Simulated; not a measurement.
# CaF2: equation of state

One table from this session's results is given with a row withheld; the runs are named, their logs left out.

Program: an electronic-structure code. Level of theory: DFT PBE, scalar-relativistic. These are calculated values, not measurements.

### The starting structure

Symmetry: Fm-3m, No. 225, cubic system. The conventional cell has a = 5.463 Å, b = 5.463 Å, c = 5.463 Å, α = 90.00°, β = 90.00°, γ = 90.00°. Ca (site symmetry m-3m) is surrounded by 8 F at 2.37 Å. Around F (site symmetry -43m) lie 4 Ca at 2.37 Å.

As a file:

```cif
data_structure
_symmetry_space_group_name_H-M 'Fm-3m'
_symmetry_Int_Tables_number 225
_cell_length_a 5.4625
_cell_length_b 5.4625
_cell_length_c 5.4625
_cell_angle_alpha 90.000
_cell_angle_beta 90.000
_cell_angle_gamma 90.000
_cell_volume 163.00
loop_
_atom_site_label
_atom_site_type_symbol
_atom_site_symmetry_multiplicity
_atom_site_Wyckoff_symbol
_atom_site_fract_x
_atom_site_fract_y
_atom_site_fract_z
_atom_site_occupancy
Ca1 Ca 4 a 0.00000 0.00000 0.00000 1
F1 F 8 c 0.25000 0.75000 0.75000 1
```

The file gives the conventional cell by its symmetry; the runs use the cell typed in the input.

Atoms are numbered in the order of the input: Ca1, F2, F3.

Set-up of the first run:

Input file input.yaml:

```yaml
crystal:
  lattice:
    - [0.0, 2.6943366912, 2.6943366912]
    - [2.6943366912, 0.0, 2.6943366912]
    - [2.6943366912, 2.6943366912, 0.0]
  atoms:
    - { symbol: Ca, position: [0.0, 0.0, 0.0] }
    - { symbol: F, position: [0.25, 0.25, 0.25] }
    - { symbol: F, position: [0.75, 0.75, 0.75] }
kpoints:
  mp_grid: { grid: [8, 8, 8] }
  band_path:
    path:
      - [0.0, 0.0, 0.0]
      - [0.5, 0.0, 0.5]
      - [0.625, 0.25, 0.625]
      - [0.375, 0.375, 0.75]
      - [0.0, 0.0, 0.0]
      - [0.5, 0.5, 0.5]
      - [0.5, 0.25, 0.75]
      - [0.5, 0.0, 0.5]
    npoints: 5
scf:
  occupations: { method: fermi_dirac, width: 0.02 }
hamiltonian:
  xc: pbe
  pseudopotentials: { kind: all_electron, lapw: { basis_error: 0.001 } }
output:
  forces: true
  stress: true
  eigenvalues: true
```

Run with:

```
dft run input.yaml --threads 1 --pin off --max-ram 4096MiB --backend cpu --events-out ev --progress --plain --runs-dir out
```

Steps of the session up to this table: Volume × 0.96, LAPW; Volume × 0.96, PAW; Volume × 0.96, crystal datasets; Volume × 0.99, LAPW; Volume × 0.99, PAW; Volume × 0.99, crystal datasets; Volume × 1.02, LAPW; Volume × 1.02, PAW; Volume × 1.02, crystal datasets; Volume × 1.06, LAPW; Volume × 1.06, PAW; Volume × 1.06, crystal datasets.

One of the session's tables, all rows but one given; the rest of the session is left out.

It belongs to the step «The equation of state». 

| method | volume (Å³/atom) | gap on the k mesh (eV) |
| --- | --- | --- |
| LAPW | 13.040 | 7.54 |
| LAPW | 13.447 | 7.35 |
| LAPW | 13.855 | 7.17 |
| LAPW | 14.398 | 6.95 |
| PAW | 13.040 | 7.55 |
| PAW | 13.447 | ? |
| PAW | 13.855 | 7.18 |
| PAW | 14.398 | 6.96 |
| crystal datasets | 13.040 | 7.54 |
| crystal datasets | 13.447 | 7.35 |
| crystal datasets | 13.855 | 7.17 |
| crystal datasets | 14.398 | 6.95 |

Q: Estimate the row for PAW, 13.447 from the others.

As computed: gap on the k mesh (eV): 7.36. In the column «gap on the k mesh (eV)» it lies between crystal datasets, 13.447 (7.35) and LAPW, 13.040 (7.54).

Caveats from the session: Warnings in the runs' records: crystal datasets made.

Cost: 12 timed runs behind this (inputs of 3 atoms) took 1.6 to 6.6 s of wall time each (median 3.7 s), on one thread of Intel Xeon Platinum 8488C (Sapphire Rapids). The hosts were shared with other jobs. The program was a development build.
